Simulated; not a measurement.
Runs of the program on In2SbAs. It takes space group R3m (No. 160, trigonal). The conventional cell has a = 4.540 Å, b = 4.540 Å, c = 22.204 Å, α = 90.00°, β = 90.00°, γ = 120.00°. Sb (site symmetry 3m) is surrounded by 4 In at 2.82 to 2.88 Å. Around In (site symmetry 3m) lie 3 As at 2.74 Å and 1 Sb at 2.88 Å. Around In (site symmetry 3m) lie 1 As at 2.67 Å and 3 Sb at 2.82 Å. Around As (site symmetry 3m) lie 4 In at 2.67 to 2.74 Å. The cell comes from a database or a generator and needn't be the stable form of this composition.

| level | cutoff (eV) | gap on the mesh (eV) | pressure (GPa) | largest force (eV/Å) |
| --- | --- | --- | --- | --- |
| HSE06 | 420 | none | -1.6 | 0.03 |
| PBE0 | 420 | none | -1.8 | 0.04 |
| r2SCAN | 500 | none | -1.5 | 0.02 |
| LDA | 420 | none | (b) | 0.03 |
| PBEsol | 420 | none | (a) | 0.03 |

Alike in all rows: task projected density of states; potentials or basis built-in PAW; no spin polarisation; cell as given; k mesh 4 × 4 × 4; smearing fermi-dirac 0.05 eV; the mesh is coarse, so values aren't converged.

Problem. Estimate the missing entries.

Solution. (a) -2.0; (b) -3.3.

Caveats: all runs use coarse meshes; the PAW data sets come from PBE, with cores solved anew for the run's functional, which leaves a small shift of forces and pressure; the density of states is complete only up to the lowest level of the last band computed; the thresholds are loose for stress (some runs).

A k mesh can miss the band edges, and the runs leave out spin-orbit coupling on As, In, Sb.

A gap of «none» marks a metal or a gap under the smearing width.

Time and hardware: 5 timed runs behind this (inputs of 4 atoms) took 9.8 s to 3.8 min of wall time each (median 18 s), on 2 threads of Arm Neoverse V2. Launch command: `dft run input.yaml --threads 2 --pin off --max-ram 5632MiB --backend cpu --events-out ev --progress --plain --runs-dir out`. The hosts were shared, so the times are rough. The program was a development build.
